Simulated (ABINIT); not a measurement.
A run of ABINIT 10.8.3 (patched build) is set up as follows.

run.abi

```
# Pseudopotentials
pp_dirpath "./"
pseudos "Si.upf, C.upf"

# Structure
acell 5.7802880637 5.7802880637 5.7802880637
rprim
     0.0000000000     0.7071067812     0.7071067812
     0.7071067812     0.0000000000     0.7071067812
     0.7071067812     0.7071067812     0.0000000000
ntypat 2
znucl 14 6
natom 2
typat 1 2
xred
     0.0000000000     0.0000000000     0.0000000000
     0.7500000000     0.7500000000     0.7500000000
chkprim 0
chksymtnons 0
tolsym 1.0e-6

# Plane-wave basis
ecut 1115.666836 eV

# k points
kptopt 1
ngkpt 8 8 8
nshiftk 1
shiftk 0.0 0.0 0.0

# Exchange and correlation
ixc 7

# Bands and occupations
nband 8
occopt 3
tsmear 0.05 eV

# SCF cycle
nstep 100
tolvrs 1.0e-10

# Output
iomode 3
prtwf 0
prtden 0
prteig 0
prtebands 0
enunit 1
```

Potentials or basis: PseudoDojo NC SR LDA v0.4.1 standard.

Command:

```bash
$ abinit run.abi > log 2>&1
```

(1) Estimate the pressure.

(2) What does it give for the band gap on the k mesh?

## Answers

(1) -0.1 GPa.

(2) 1.31 eV, indirect (least direct gap 4.55 eV).

Cost: the LDA single point behind this (2 atoms in its input) took 13 s of wall time on one thread of Arm Neoverse V1. The host was shared, so the time is rough.
